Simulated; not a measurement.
# How much do the gradients of Na2H2CO4 depend on the method?

Cell: a computed structure from the Materials Project (it need not be an observed phase), taken as it stands.

Space group Pca2_1 (No. 29); a = 10.7771, b = 5.2819, c = 6.4891 Å.

| site | Wyckoff | site symmetry | x | y | z |
| --- | --- | --- | --- | --- | --- |
| Na1 | 4a | 1 | 0.6932 | 0.8605 | 0.9998 |
| Na5 | 4a | 1 | 0.5012 | 0.3781 | 0.0644 |
| H9 | 4a | 1 | 0.4337 | 0.8374 | 0.1479 |
| H13 | 4a | 1 | 0.4094 | 0.8998 | 0.9178 |
| C | 4a | 1 | 0.7549 | 0.3980 | 0.7855 |
| O21 | 4a | 1 | 0.6375 | 0.4530 | 0.7988 |
| O25 | 4a | 1 | 0.8375 | 0.5754 | 0.7969 |
| O29 | 4a | 1 | 0.7888 | 0.1622 | 0.7606 |
| O33 | 4a | 1 | 0.4709 | 0.9317 | 0.0322 |

One atom of each set is listed.

First run. Method: Kohn–Sham DFT, PBE, plane waves and PAW, scalar-relativistic, 420 eV cutoff, Γ-centred 2×4×4 k-points, Fermi–Dirac smearing 0.02 eV.

```json
{"site": "Na1", "V_zz (10²¹ V/m²)": "0.95", "η": "0.45"}
{"site": "Na5", "V_zz (10²¹ V/m²)": "-0.78", "η": "0.87"}
{"site": "H9", "V_zz (10²¹ V/m²)": "3.45", "η": "0.10"}
{"site": "H13", "V_zz (10²¹ V/m²)": "2.60", "η": "0.13"}
{"site": "C", "V_zz (10²¹ V/m²)": "2.67", "η": "0.11"}
{"site": "O21", "V_zz (10²¹ V/m²)": "11.82", "η": "0.84"}
{"site": "O25", "V_zz (10²¹ V/m²)": "-12.09", "η": "0.94"}
{"site": "O29", "V_zz (10²¹ V/m²)": "12.01", "η": "0.87"}
{"site": "O33", "V_zz (10²¹ V/m²)": "-12.53", "η": "0.83"}
```

Second run. The same atoms and settings, except that the functional is r2SCAN and the cutoff is 500 eV.

Problem. What does the second run give?

Solution. 

```
site    V_zz     η  change of V_zz
 Na1    0.98  0.44           +0.03
 Na5   -0.85  0.87           -0.07
  H9    3.37  0.11           -0.08
 H13    2.51  0.14           -0.09
   C    3.15  0.09           +0.48
 O21   12.27  0.84           +0.45
 O25  -12.52  0.95           -0.43
 O29   12.47  0.86           +0.46
 O33  -12.89  0.84           -0.36
```

The largest change of V_zz is on C, from 2.67 to 3.15. In per cent, |V_zz| changes by +4 to +8 on Na, -4 to -2 on H, +18 on C, +3 to +4 on O (all sites that start above 0.5).

The lattice is static: at room temperature water may turn and average the couplings of its hydrogen.
For the first run: The largest force is 0.3 eV/Å, so the atoms aren't at the calculated equilibrium and relaxing them would move these values.
For the second run: The largest force is 0.7 eV/Å, so the atoms aren't at the calculated equilibrium and relaxing them would move these values.

Timing: of two timed runs behind this (inputs of 36 atoms), the shorter took 2.1 min of wall time and the longer 3.7 min, on one thread of Arm Neoverse V1. Launch command: `dft run input.yaml --threads 1 --pin off --max-ram 2560MiB --backend cpu --events-out ev --progress --plain --runs-dir out`. The hosts were shared, so the times are rough. The program was a development build.
